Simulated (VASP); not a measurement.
Crystal: SiO2.

```
Si O
1.0
     5.01000    0.00000    0.00000
    -2.50500    4.33879    0.00000
     0.00000    0.00000    5.47000
Si O
3 6
Cartesian
  2.3377 0.0000 1.8233
  -1.1688 2.0245 3.6467
  1.3362 2.3143 0.0000
  1.6723 0.8131 0.7040
  3.4697 1.0417 2.5273
  2.3730 2.4840 4.3507
  -0.1320 1.8548 4.7660
  -0.8327 3.5257 2.9427
  0.9647 3.2970 1.1193
```

| Item | Value |
| --- | --- |
| Program | VASP 6.6.1 |
| Task | relaxation of cell and atoms |
| Functional | LDA |
| Potentials or basis | VASP PAW LDA potentials, release 64 (Si, O) |
| Cutoff | 600 eV |
| k mesh | 6 × 6 × 4 |
| Occupations | gaussian, width 0.02 eV |
| Spin | no spin polarisation |

At the start: pressure 3.4 GPa; volume 13.21 Å³/atom.

Problem. Where does the relaxation end?

Solution. Over 66 steps the energy falls by 192.7 meV/atom and the volume is 12.19 Å³/atom (-7.7 %); space group P3_121 (No. 152, to 0.05 Å).

Step by step:
```
step  energy change (eV)  largest force (eV/Å)  pressure (GPa)  volume (Å³)
   1              0.0000                5.2100            3.37       118.90
   3             -0.8281                1.5681           -1.05       120.28
   5             -1.3771                1.0782            1.17       119.55
   7             -1.2095                2.6641           -3.19       122.67
   9             -1.6314                0.2436            0.78       119.67
  11             -1.6380                0.1024           -0.77       120.39
  13             -1.6479                0.1716           -0.34       119.25
  15             -1.6493                0.0810           -0.02       118.93
  17             -1.6536                0.0812            0.69       118.18
  19             -1.6545                0.1348            1.24       117.60
  21             -1.6558                0.1319            1.17       117.55
  23             -1.6607                0.1201            0.86       117.35
  25             -1.6640                0.3582           -0.63       116.51
  27             -1.6692                0.1411           -0.28       116.73
  29             -1.6749                0.2596           -1.06       116.24
  31             -1.6938                0.2126           -1.63       114.45
  33             -1.7003                0.1806           -2.31       113.21
  35             -1.7187                0.1662            0.39       110.28
  37             -1.7243                0.1649            0.88       109.34
  39             -1.7314                0.0834           -0.51       109.06
  41             -1.7324                0.0508           -0.10       108.77
  43             -1.7328                0.0212            0.23       108.60
  45             -1.7333                0.0271           -0.05       108.77
  47             -1.7334                0.0372            0.05       108.77
  49             -1.7334                0.0162            0.11       108.77
  51             -1.7335                0.0149            0.17       108.82
  53             -1.7338                0.0163           -0.08       109.20
  55             -1.7339                0.0269            0.02       109.26
  57             -1.7340                0.0212            0.13       109.36
  59             -1.7342                0.0140            0.04       109.53
  61             -1.7342                0.0120           -0.04       109.69
  63             -1.7343                0.0112            0.05       109.70
  65             -1.7343                0.0065            0.01       109.73
  66             -1.7343                0.0033           -0.02       109.75
```

Final structure:
```xyz
9
Lattice="4.8609 0.0000 0.0000 -2.4305 4.2097 0.0000 0.0000 0.0000 5.3631" Properties=species:S:1:pos:R:3 pbc="T T T"
Si    2.6072    0.0000    1.7877
Si    3.5573    2.2579    3.5754
Si    1.1269    1.9518    0.0000
O     1.6739    0.5610    0.5960
O     3.5381    1.1692    2.3837
O     2.0793    2.4795    4.1714
O    -0.3512    1.7302    4.7672
O    -0.7565    3.6487    2.9795
O     1.1077    3.0405    1.1917
```

The LDA cell relaxation behind this (9 atoms in its input) needed 40 min (wall time) on one MPI rank of Intel Xeon 6975P-C (Granite Rapids). The command was `mpirun -np 1 vasp_std > vasp.out`. The host was shared with other jobs, which can slow a run.
